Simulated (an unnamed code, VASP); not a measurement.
**AlInAs2 in VASP and in the unnamed code**

```
CELL_PARAMETERS angstrom
4.21295 0.00000 0.00000
0.00000 4.21295 0.00000
0.00000 0.00000 5.95800
ATOMIC_POSITIONS crystal
Al 0.00000 0.00000 0.00000
In 0.50000 0.50000 0.50000
As 0.00000 0.50000 0.25000
As 0.50000 0.00000 0.75000
```

Alike in both runs: task relaxation of cell and atoms; functional PBE; k mesh 8 × 8 × 6; occupations gaussian, width 0.1 eV; no spin polarisation.

```csv
,VASP,unnamed code
version,VASP 6.6.1,unnamed code
potentials or method,"VASP PAW PBE potentials, release 64 (Al, In_d, As)","scalar-relativistic, plane waves, PAW"
plane-wave cutoff (eV),600,420
valence electrons in the cell,26,46
```

```csv
,VASP,unnamed code,unnamed code less VASP
"gap on the k mesh at the Fermi level, each at its own relaxed structure (eV)",0.47,0.48,+0.008
relaxed volume (Å³/atom),26.36,26.31,-0.057
relaxed cell length with the largest relative difference (Å),4.208,4.202,-0.0051
energy change over the relaxation (meV/atom),-44,-44,-0.2
```

The two sets of potentials don't hold the same shells in valence.

Caveats: spin-orbit coupling is left out, which moves the levels of the heavy elements.

How long it took:

|  | VASP | unnamed code |
| --- | --- | --- |
| wall time | not given | 27 s |
| run on | 1 core | 4 threads |
| processor | Intel Xeon Platinum 8488C (Sapphire Rapids) | Arm Neoverse V2 |
| launch command | `mpirun -np 1 vasp_std > vasp.out` | `dft run input.yaml --threads 4 --pin off --max-ram 12288MiB --backend cpu --events-out ev --progress --plain --runs-dir out` |

Each run was timed once on a shared host, so it is rough. The unnamed code's time covers its whole relaxation, of 6 steps. The unnamed code was a development build. These times show the scale of the cost.
